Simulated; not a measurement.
# MnSe under changes of volume

One of the cells (24.642 Å³/atom); the others are scaled copies at fixed shape and fractional positions:

```xyz
2
Lattice="0.0000 2.9100 2.9100 2.9100 0.0000 2.9100 2.9100 2.9100 0.0000" Properties=species:S:1:pos:R:3 pbc="T T T"
Se    4.3650    4.3650    4.3650
Mn    0.0000    0.0000    0.0000
```

| Quantity | Value |
| --- | --- |
| Program | unnamed code |
| Functional | r2SCAN |
| Potentials or basis | built-in PAW |
| Cutoff | 500 eV (not typed: the program's choice for these potentials) |
| k mesh | 8 × 8 × 8 |
| Occupations | fermi-dirac, width 0.05 eV |
| Spin | collinear spin, ferromagnetic start |
| Starting moments | [0.0, 4.0] μB |

| volume (Å³/atom) | energy over the lowest point (meV/atom) | pressure (GPa) | gap on the mesh (eV) |
| --- | --- | --- | --- |
| 23.164 | ? | ? | ? |
| 23.656 | 41.95 | 6.3 | 0.27 |
| 24.149 | 24.99 | 4.7 | 0.40 |
| 24.642 | 12.75 | 3.3 | 0.52 |
| 25.135 | 4.77 | 1.9 | 0.64 |
| 25.628 | 0.65 | 0.8 | 0.75 |
| 26.121 | 0.00 | -0.3 | 0.86 |

Problem. What does the run at 23.164 Å³/atom give?

Solution. Energy over the lowest point 64.14 meV/atom; pressure 8.1 GPa; gap on the mesh 0.13 eV.

Worked out: A Birch-Murnaghan fit of order 3 (a polynomial in V^(-2/3)) to the other rows has its minimum at 25.97 Å³/atom with B0 = V·E''(V) = 56 GPa and B' = 4.3. It gives 64.10 meV/atom at 23.164 Å³/atom, against the run's 64.14, and -dE/dV = 8.1 GPa, against 8.1. A straight line through the other rows of the gap, of slope 5.94 eV per unit of ln V, extrapolates to 0.15 eV, against the run's 0.13.

Energies are extrapolated to zero smearing.

Caveats: the magnetic or orbital state may not be the lowest; a cell with one magnetic atom can't hold antiferromagnetic order, which such compounds often take; the PAW data sets come from PBE, with cores solved anew for the run's functional, which leaves a small shift of forces and pressure.

A mesh can miss the band edges. Spin-orbit coupling on Se is left out.

Timing: 7 timed runs behind this (r2SCAN single point; inputs of 2 atoms) needed 17 to 20 s of wall time each (median 18 s), on one thread of Intel Xeon at 2.3 GHz. Launch command: `dft run input.yaml --threads 1 --pin off --max-ram 3584MiB --backend cpu --events-out ev --progress --plain --runs-dir out`. The hosts were shared with other jobs. The program was a development build.
